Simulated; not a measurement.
# Strain response of AgAu

The calculation used DFT PBE, scalar-relativistic, plane waves, PAW. (420 eV cutoff, 15×15×4 k-mesh, Gaussian smearing of 0.10 eV, no spin polarisation)

The relaxed crystal:

```
Ag Au
1.0
     2.94021    0.00000    0.00000
    -1.47010    2.54629    0.00000
     0.00000    0.00000   14.31272
Ag Au
3 3
Cartesian
  0.0000 0.0000 0.0000
  1.4701 0.8488 4.7709
  0.0000 1.6975 9.5418
  1.4701 0.8488 11.9273
  0.0000 1.6975 2.3855
  0.0000 0.0000 7.1564
```

Deformation: biaxial strain in the a-b plane, with the length and tilt of c and the atoms relaxed, all within the symmetry that the strain leaves. Energies are extrapolated to zero smearing. On this cell's mesh the reference holds a stress of up to 0.94 GPa.

Spin–orbit coupling is left out, which can shift energies with elements as heavy as these.

| strain (%) | ΔE (meV/atom) | a (Å) | b (Å) | c (Å) |
| --- | --- | --- | --- | --- |
| -6.0 | 86.2 | 2.764 | 2.764 | 15.240 |
| -4.0 | 29.2 | 2.823 | 2.823 | 14.950 |
| -2.0 | 3.2 | 2.881 | 2.881 | 14.676 |
| +0.0 | 0.0 | 2.940 | 2.940 | 14.313 |
| +2.0 | 10.6 | 2.999 | 2.999 | 14.062 |
| +4.0 | 27.4 | 3.058 | 3.058 | 13.718 |
| +6.0 | 48.3 | 3.117 | 3.117 | 13.414 |

Q: What stiffness (1/V) d²E/dε² at zero strain does a cubic fit over all points give?

A: A cubic fit gives (1/V) d²E/dε² = 337 GPa at zero strain (twice the biaxial modulus).

Q: How does the free axis c answer a small strain?

A: Between the innermost points its strain is -1.07 times the applied one.

Wall-clock times with 6 atoms in the input, where recorded: PBE single point, 22 s; PBE cell relaxation (6 runs), 41 to 65 s each. They ran on one thread (processor not recorded). Each time covers all that its run computed. The program was a development build.
